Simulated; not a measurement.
Crystal: GaAs.

```
CELL_PARAMETERS angstrom
3.99359 0.00000 0.00000
-1.99680 3.45855 0.00000
0.00000 0.00000 6.58611
ATOMIC_POSITIONS crystal
As 0.66667 0.33333 0.87402
As 0.33333 0.66667 0.37402
Ga 0.66667 0.33333 0.49998
Ga 0.33333 0.66667 0.99998
```

Measurements of this composition are mostly on another form, of space group No. 216.

Base run:

| Quantity | Value |
| --- | --- |
| Program | unnamed code |
| Functional | PBEsol |
| Potentials or basis | all-electron PAW datasets made for the crystal |
| Cutoff | 220 eV (chosen from the basis error) |
| k mesh | 8 × 8 × 4 |
| Occupations | fermi-dirac, width 0.05 eV |
| Spin | no spin polarisation |

Its results: band gap on the k mesh 0.40 eV, direct; pressure -0.3 GPa; largest force 0.007 eV/Å.

After a change of settings the same cell gave: band gap on the k mesh 0.95 eV, direct; pressure 0.4 GPa; largest force 0.013 eV/Å. Which change was it?
A. potentials or basis from all-electron PAW datasets made for the crystal to all-electron LAPW, scalar-relativistic; cutoff from 220 eV (chosen from the basis error) to 291 eV (chosen from the basis error); k mesh from 8 × 8 × 4 to 6 × 6 × 3
B. potentials or basis from all-electron PAW datasets made for the crystal to all-electron LAPW, inner shells corrected to Dirac's equation; cutoff from 220 eV (chosen from the basis error) to 291 eV (chosen from the basis error)
C. potentials or basis from all-electron PAW datasets made for the crystal to all-electron LAPW, non-relativistic; cutoff from 220 eV (chosen from the basis error) to 290 eV (chosen from the basis error)
D. potentials or basis from all-electron PAW datasets made for the crystal to all-electron LAPW, scalar-relativistic; cutoff from 220 eV (chosen from the basis error) to 291 eV (chosen from the basis error)

C.

Caveats: relativity is left out, which matters for the heavier elements (some runs).

The runs don't all hold the same shells in valence.

Time and hardware: 5 timed runs behind this (PBEsol band structure; inputs of 4 atoms) took 13 to 88 s of wall time each (median 82 s), on 2 threads of Intel Xeon 6975P-C (Granite Rapids) or Intel Xeon at 2.5 GHz (Skylake/Cascade Lake). Launch command: `dft run input.yaml --threads 2 --pin off --max-ram 8192MiB --backend cpu --events-out ev --progress --plain --runs-dir out`. The hosts were shared, so the times are rough. The program was a development build.
